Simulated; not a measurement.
Theory: DFT PBE+D3(BJ), scalar-relativistic, plane waves, PAW.

Structure of YCl:

```
CELL_PARAMETERS angstrom
1.84460 1.06498 9.32748
-1.84460 1.06498 9.32748
0.00000 -2.12996 9.32748
ATOMIC_POSITIONS crystal
Y 0.21710 0.21710 0.21710
Y 0.78290 0.78290 0.78290
Cl 0.38681 0.38681 0.38681
Cl 0.61319 0.61319 0.61319
```

Plane waves to 420 eV, a k mesh through Γ of 12×12×12 on the computed 4-atom cell and Gaussian smearing (0.10 eV); no spin polarisation.

Levels along Γ–T–H2 | H0–L–Γ–S0 | S2–F–Γ, in eV from the Fermi level, sorted by energy at each point. Points in fractions of the primitive reciprocal vectors: Γ (0.000 0.000 0.000), T (0.500 0.500 0.500), H2 (0.825 0.175 0.500), H0 (0.500 -0.175 0.175), L (0.500 0.000 0.000), S0 (0.338 -0.338 0.000), S2 (0.662 0.000 0.338), F (0.500 0.000 0.500).
```csv
point,"k (1/Å, with 2π)",band 15,band 16,band 17,band 18,band 19,band 20,band 21
Γ,0.000,-3.90,-3.90,-2.14,-0.10,1.79,1.83,1.83
-,0.048,-3.90,-3.90,-2.13,-0.11,1.79,1.83,1.83
-,0.096,-3.90,-3.90,-2.08,-0.15,1.78,1.82,1.82
-,0.144,-3.91,-3.91,-2.00,-0.20,1.77,1.81,1.81
-,0.193,-3.91,-3.91,-1.92,-0.27,1.76,1.81,1.81
-,0.241,-3.92,-3.92,-1.83,-0.34,1.76,1.80,1.80
-,0.289,-3.92,-3.92,-1.77,-0.39,1.75,1.79,1.79
T,0.337,-3.92,-3.92,-1.75,-0.41,1.75,1.79,1.79
-,0.495,-4.01,-3.94,-1.72,-0.34,1.57,1.82,1.84
-,0.653,-4.08,-4.01,-1.63,-0.18,1.13,1.92,1.93
-,0.811,-4.20,-4.13,-1.48,-0.06,0.69,1.96,2.01
-,0.969,-4.35,-4.30,-1.23,0.00,0.34,2.02,2.09
-,1.127,-4.49,-4.43,-0.88,0.03,0.10,2.08,2.23
-,1.285,-4.55,-4.49,-0.55,-0.02,0.05,2.16,2.40
H2,1.443,-4.53,-4.52,-0.40,0.00,0.02,2.33,2.50
H0,1.443,-4.53,-4.52,-0.40,0.00,0.02,2.33,2.50
-,1.528,-4.54,-4.50,-0.39,-0.02,0.03,2.30,2.50
-,1.613,-4.53,-4.49,-0.41,-0.08,0.04,2.04,2.49
-,1.699,-4.49,-4.47,-0.45,-0.14,0.03,1.73,2.50
-,1.784,-4.46,-4.40,-0.50,-0.20,0.01,1.45,2.54
-,1.869,-4.44,-4.31,-0.54,-0.26,-0.01,1.23,2.58
-,1.955,-4.40,-4.24,-0.57,-0.29,-0.02,1.09,2.61
L,2.040,-4.38,-4.21,-0.58,-0.31,-0.02,1.04,2.62
-,2.181,-4.36,-4.20,-0.75,-0.25,0.05,1.11,2.59
-,2.323,-4.31,-4.15,-1.04,-0.17,0.20,1.29,2.51
-,2.464,-4.25,-4.08,-1.33,-0.13,0.44,1.52,2.37
-,2.606,-4.17,-4.01,-1.59,-0.14,0.81,1.75,2.17
-,2.747,-4.09,-3.95,-1.83,-0.13,1.25,1.88,1.99
-,2.888,-4.04,-3.91,-2.04,-0.11,1.65,1.84,1.87
Γ,3.030,-3.90,-3.90,-2.14,-0.10,1.79,1.83,1.83
-,3.194,-4.03,-3.92,-2.01,-0.11,1.59,1.85,1.88
-,3.358,-4.12,-4.00,-1.75,-0.13,1.11,1.95,2.02
-,3.523,-4.27,-4.14,-1.45,-0.11,0.64,2.07,2.13
-,3.687,-4.47,-4.32,-1.11,-0.04,0.27,2.13,2.21
-,3.851,-4.60,-4.43,-0.75,0.04,0.04,2.21,2.29
-,4.016,-4.58,-4.47,-0.46,-0.05,0.06,2.34,2.35
S0,4.180,-4.53,-4.52,-0.39,0.00,0.01,2.34,2.50
S2,4.180,-4.53,-4.52,-0.39,0.00,0.01,2.34,2.50
-,4.259,-4.55,-4.51,-0.41,-0.03,0.03,2.32,2.33
-,4.338,-4.56,-4.50,-0.46,-0.07,0.03,2.04,2.31
-,4.417,-4.52,-4.49,-0.52,-0.10,0.00,1.75,2.34
-,4.496,-4.48,-4.42,-0.58,-0.13,-0.03,1.50,2.41
-,4.575,-4.46,-4.30,-0.64,-0.16,-0.05,1.30,2.48
-,4.654,-4.42,-4.22,-0.69,-0.18,-0.06,1.18,2.54
F,4.733,-4.40,-4.19,-0.70,-0.18,-0.06,1.13,2.56
-,4.877,-4.38,-4.17,-0.81,-0.22,0.06,1.19,2.55
-,5.021,-4.33,-4.13,-1.08,-0.17,0.23,1.34,2.50
-,5.165,-4.25,-4.07,-1.35,-0.13,0.47,1.53,2.37
-,5.309,-4.17,-4.01,-1.59,-0.13,0.83,1.73,2.18
-,5.453,-4.09,-3.95,-1.82,-0.13,1.25,1.86,1.99
-,5.597,-4.04,-3.91,-2.04,-0.11,1.65,1.83,1.87
Γ,5.741,-3.90,-3.90,-2.14,-0.10,1.79,1.83,1.83
```

Cost: 1 run of about 2.1 core-minutes, on Arm Neoverse V1 (shared hosts).